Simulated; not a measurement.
# Sr2PdO3: computed properties

These are results of an electronic-structure code, DFT PBE, scalar-relativistic, plane waves, PAW, not measurements.

Cutoff 420 eV; k points 14×14×14 on the computed 6-atom cell (Γ-centred); Gaussian smearing, width 0.01 eV; no spin polarisation.

The structure is relaxed at this level of theory with its symmetry kept. Whether it is the stable form of this composition wasn't checked.

Space group Immm (No. 71). a = 3.578 Å, b = 4.030 Å, c = 12.863 Å, α = 90.00°, β = 90.00°, γ = 90.00°
| atom | site | symmetry | x | y | z |
| --- | --- | --- | --- | --- | --- |
| Sr | 4i | mm2 | 0.5000 | 0.5000 | 0.8530 |
| Pd | 2a | mmm | 0.0000 | 0.0000 | 0.0000 |
| O | 2d | mmm | 0.0000 | 0.5000 | 0.0000 |
| O | 4i | mm2 | 0.5000 | 0.5000 | 0.6605 |

Formation energy from the elements' standard states (uncorrected)?

-2.046 eV/atom.

Kohn–Sham band gap?

0.21 eV.

Löwdin character of the top 1 eV of the valence band?

O 2p 48 %, Pd 4d 47 %.

Löwdin character of the lowest 1 eV of the conduction band?

Pd 4d 52 %, O 2p 33 %, O 2s 7 %, unprojected 6 %.

Bader charges (e)?

Sr (2 in the cell) 1.53, Pd (1 in the cell) 0.66, O (1 in the cell) -1.17, O (2 in the cell) -1.27.

Cost: 1 run of about 3.4 core-minutes, on Intel Xeon 6975P-C (Granite Rapids) (shared hosts).